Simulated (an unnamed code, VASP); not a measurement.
**Two plane-wave programs on ZrS**

```xyz
2
Lattice="0.0000 2.6250 2.6250 2.6250 0.0000 2.6250 2.6250 2.6250 0.0000" Properties=species:S:1:pos:R:3 pbc="T T T"
Zr    0.0000    0.0000    0.0000
S     2.6250    2.6250    2.6250
```

Alike in both runs: task relaxation of cell and atoms; functional r2SCAN; k mesh 14 × 14 × 14; occupations gaussian, width 0.1 eV; no spin polarisation.

|  | VASP | unnamed code |
| --- | --- | --- |
| version | VASP 6.6.1 | unnamed code |
| potentials or method | VASP PAW PBE potentials, release 64 (Zr_sv, S) | scalar-relativistic, plane waves, PAW |
| plane-wave cutoff (eV) | 600 | 500 |
| valence electrons in the cell | 18 | 18 |

```tsv
	VASP	unnamed code	unnamed code less VASP
gap on the k mesh at the Fermi level, each at its own relaxed structure (eV)	none	none	-
relaxed volume (Å³/atom)	17.83	17.83	+0.002
relaxed cell length with the largest relative difference (Å)	3.694	3.695	+0.0002
energy change over the relaxation (meV/atom)	-2	-2	0.0
```

A gap of «none» marks a metal or a gap that the smearing closes.

Caveats: the bands computed are all filled at some k points, so no gap is given; the PAW data sets were made with another functional, which shifts forces and pressure a little (VASP).

How long it took:

- unnamed code: 15 s of wall time on 2 threads of an AMD EPYC 7R43 (Zen 3), started by `dft run input.yaml --threads 2 --pin off --max-ram 5120MiB --backend cpu --events-out ev --progress --plain --runs-dir out`.

Each run was timed once on a shared host, so it is rough. The unnamed code's time covers its whole relaxation, of 4 steps. The unnamed code was a development build. These times show the scale of the cost.
